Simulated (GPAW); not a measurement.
Crystal: KBr.

```xyz
2
Lattice="0.0000 3.3000 3.3000 3.3000 0.0000 3.3000 3.3000 3.3000 0.0000" Properties=species:S:1:pos:R:3 pbc="T T T"
Br    3.3000    3.3000    3.3000
K     0.0000    0.0000    0.0000
```

```yaml
Program: GPAW 26.7.0
Task: relaxation of cell and atoms
Functional: RPBE
Potentials_or_basis: the program's PAW data sets (release 1.2.1) made for this functional
Cutoff: 600 eV
Basis: pw
k_mesh: 7 × 7 × 7
Occupations: fermi-dirac, width 0.05 eV
Spin: no spin polarisation
```

At the start: pressure 2.1 GPa; volume 35.94 Å³/atom.

How do energy, volume and symmetry change on relaxing?

Over 4 steps the energy falls by 31.8 meV/atom and the volume is 41.31 Å³/atom (+14.9 %); space group Fm-3m (No. 225, to 0.05 Å).

The path:
```
step  energy change (eV)  largest force (eV/Å)  pressure (GPa)  volume (Å³)
   1              0.0000                0.0000            2.10        71.87
   2             -0.0092                0.0000            1.91        72.60
   3             -0.0624                0.0000            0.23        81.18
   4             -0.0637                0.0000            0.03        82.61
```

Final structure:
```
Br K
1.0
     0.00000    3.45676    3.45676
     3.45676    0.00000    3.45676
     3.45676    3.45676    0.00000
Br K
1 1
Direct
  0.50000 0.50000 0.50000
  0.00000 0.00000 0.00000
```

Caveat: the real-space grid changes only in steps as the cell moves.

The RPBE cell relaxation behind this (2 atoms in its input) needed 47 s (wall time) on one thread of Arm Neoverse V2. The host was shared with other jobs, which can slow a run.
